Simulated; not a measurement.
**TlI: strain energy, fitted**

TlI, Cmcm, a = 4.544 Å, b = 12.434 Å, c = 4.921 Å. The structure is a COD entry; whether it is the stable form wasn't checked. The program: LDA, PAW, 420 eV, Γ-centred 6×4×6 mesh on 8 atoms, Gaussian smearing 0.02 eV; no spin polarisation. Series: biaxial strain in the a-b plane, c and atoms relaxed; x is the strain in per cent. y is the free energy over the unstrained cell, V0 = 34.751 Å³/atom.

```
x (%) y (meV/atom)
 -2.0          2.74
 -1.0             ?
  0.0          0.00
  1.0          0.56
  2.0          2.25
```

Task: Fit y = c2 x² + c3 x³ to the other rows, turn c2 into a modulus, and predict the missing energy.

Result: Least squares on the rows shown. y = 0.6228 x² − 0.03087 x³. In eV per unit strain² c2 is 6.228; M is the biaxial modulus (E = M V0 ε²): 6.228 × 160.2 / (34.751) = 29 GPa. Energies this small carry numerical noise of a few hundredths of a meV. At x = -1.0 the fit asked for gives 0.65 meV/atom. The run gave 0.68 meV/atom, so the fit is 0.03 meV/atom too low, within twice the rms miss on the fitted rows (0.02 meV/atom).

Spin–orbit coupling is left out, which can shift energies with elements as heavy as these.

Cost: 9 of the runs behind this (inputs of 8 atoms) needed 41 s to 4.1 min of wall time each (median 3.3 min), on one thread of Arm Neoverse V2. Of these: LDA single point, 41 s; LDA cell relaxation (4 runs), 3.3 to 4.1 min each. Each time covers all that its run computed. The hosts were shared with other jobs. The program was a development build.
